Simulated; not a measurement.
A run of the program:

Contents of input.yaml:

```yaml
crystal:
  lattice:
    - [-0.038258, 3.116977, 3.170775]
    - [3.04404, -0.032106, 3.164622]
    - [3.061859, 3.128643, -0.049924]
  atoms:
    - { symbol: Sm, position: [0.5, 0.5, 0.5] }
    - { symbol: Sb, position: [0.0, 0.0, 0.0] }
hamiltonian:
  xc: r2scan
  pseudopotentials: { kind: paw }
  hubbard: { sites: [{ species: Sm, l: f, u_eff: 5.0 }] }
magnetization:
  spin_polarized: true
kpoints:
  mp_grid: { grid: [7, 7, 7] }
scf:
  occupations: { method: gaussian, width: 0.05 }
output:
  forces: true
  stress: true
  eigenvalues: true
  write_density: true
  write_potential: true
  elf: true
  volumetric_format: npy
```

Potentials or basis: built-in PAW.

Launch:

```bash
$ dft run input.yaml --threads 2 --pin off --max-ram 5632MiB --backend cpu --events-out ev --progress --plain --runs-dir out
```

Hardware: 2 threads of Arm Neoverse V1, with other jobs on the host.

How long does it take, and how much memory?

It took 31 min on 2 threads of Arm Neoverse V1, on a shared host, peak memory 1.8 GiB. Counts: scf iterations 96, plane waves 1537, k points 172, bands 22.
